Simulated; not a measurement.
## Clamped-ion strain scan in GaP

These are results of DFT PBE, scalar-relativistic, plane waves, PAW, not measurements. The runs took a 420 eV cutoff, a Γ-centred 8×8×8 mesh and Gaussian smearing (0.05 eV). No spin polarisation. Energies are free energies at this smearing, counted from the undisturbed cell; pressure is positive in compression.

The starting cell (as given, not relaxed at this level; it stands at 2.5 GPa):

```xyz
2
Lattice="0.0000 2.7252 2.7252 2.7252 0.0000 2.7252 2.7252 2.7252 0.0000" Properties=species:S:1:pos:R:3 pbc="T T T"
Ga    0.0000    0.0000    0.0000
P     4.0879    4.0879    4.0879
```

The cell is strained by ε times the Voigt pattern (1, 0, 0, 0, 0, 0) (xx, yy, zz, yz, xz, xy; engineering shear) with fractional coordinates fixed.

| ε | ΔE (meV/atom) |
| --- | --- |
| -0.1000 | 124.1 |
| -0.0750 | 74.9 |
| -0.0500 | 38.2 |
| -0.0250 | 13.4 |
| 0.0000 | 0.0 |
| 0.0250 | -2.6 |
| 0.0500 | 5.0 |
| 0.0750 | 22.1 |
| 0.0875 | 34.0 |
| 0.1000 | 48.1 |

Problem. Predict the stress summed along the pattern (GPa, tension positive) at each point.

Solution.
```tsv
ε	stress summed along the pattern (GPa, tension positive)
-0.1000	-17.57
-0.0750	-13.57
-0.0500	-9.71
-0.0250	-6.02
0.0000	-2.51
0.0250	0.82
0.0500	3.94
0.0750	6.86
0.0875	8.24
0.1000	9.56
```

Cost: 10 runs of about 0.52 core-minutes in all, on Intel Xeon Processor @ 2.70GHz (shared hosts).